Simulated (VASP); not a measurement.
Runs of VASP 6.6.1 on Cu2S. The structure is cubic, space group Fm-3m (No. 225). Conventional cell: a = 5.553 Å, b = 5.553 Å, c = 5.553 Å, α = 90.00°, β = 90.00°, γ = 90.00°. Cu (site symmetry -43m) has 4 S at 2.40 Å as nearest neighbours. S (site symmetry m-3m) has 8 Cu at 2.40 Å as nearest neighbours. The cell comes from a database or a generator and needn't be the stable form of this composition.

```tsv
cell	gap on the mesh (eV)	pressure (GPa)
volume scaled by 0.96	none	(a)
volume scaled by 0.94	none	9.1
as given	none	1.5
volume scaled by 1.02	none	-0.4
```

Alike in all rows: task single point; level PBE; potentials or basis VASP PAW PBE potentials, release 64 (Cu, S); no spin polarisation; k mesh 8 × 8 × 8; cutoff (eV) 520; smearing fermi-dirac 0.05 eV.

Q: Estimate the missing entries.

A: (a) 6.2.

Caveats: the run has no spin polarisation.

A gap of «none» marks a metal or a gap under the smearing width.

Time and hardware: 4 timed runs behind this (PBE single point; inputs of 3 atoms) took 16 to 20 s of wall time each, on one MPI rank of AMD EPYC 9R45 (Zen 5). Launch command: `mpirun -np 1 vasp_std > vasp.out`. The hosts were shared with other jobs.
